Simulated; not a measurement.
**GdSi2Rh2 under changes of volume**

One of the cells (16.458 Å³/atom); the others are scaled copies at fixed shape and fractional positions:

```
Gd Rh Si
1.0
    -2.02712    2.02712    5.00637
     2.02712   -2.02712    5.00637
     2.02712    2.02712   -5.00637
Gd Rh Si
1 2 2
Direct
  0.00000 0.00000 0.00000
  0.25000 0.75000 0.50000
  0.75000 0.25000 0.50000
  0.37687 0.37687 0.00000
  0.62313 0.62313 0.00000
```

The cell is a database's computed one.

```yaml
Program: an electronic-structure code
Functional: PBEsol
Potentials_or_basis: built-in PAW
Cutoff: "420 eV (not typed: the program's choice for these potentials)"
k_mesh: 9 × 9 × 9
Occupations: fermi-dirac, width 0.05 eV
Spin: collinear spin, ferromagnetic start
Starting_moments: "[7.0, 0.6, 0.6, 0.0, 0.0] μB"
```

```tsv
volume (Å³/atom)	energy over the lowest point (meV/atom)	pressure (GPa)	largest force (eV/Å)
15.470	16.62	8.2	0.460
15.800	4.18	4.0	0.274
16.129	0.00	0.2	0.103
16.458	?	?	?
16.787	13.02	-6.2	0.198
17.116	28.72	-8.9	0.330
17.445	49.65	-11.3	0.452
```

What does the run at 16.458 Å³/atom give?

Energy over the lowest point 3.21 meV/atom; pressure -3.2 GPa; largest force 0.054 eV/Å.

Worked out: A Birch-Murnaghan fit of order 3 (a polynomial in V^(-2/3)) to the other rows has its minimum at 16.14 Å³/atom with B0 = V·E''(V) = 175 GPa and B' = 4.5 at fixed shape and positions, which overstates the stiffness. It gives 3.22 meV/atom at 16.458 Å³/atom, against the run's 3.21, and -dE/dV = -3.2 GPa, against -3.2.

Energies are extrapolated to zero smearing.

Caveats: without U or exact exchange the f levels are misplaced, which can close gaps and shift moments and volumes; the PAW data sets come from PBE, with cores solved anew for the run's functional, which leaves a small shift of forces and pressure.

Time and hardware: 7 timed runs behind this (PBEsol single point; inputs of 5 atoms) took 26 to 38 s of wall time each (median 30 s), on 2 threads of Arm Neoverse V2. Launch command: `dft run input.yaml --threads 2 --pin off --max-ram 5632MiB --backend cpu --events-out ev --progress --plain --runs-dir out`. The hosts were shared, so the times are rough. The program was a development build.
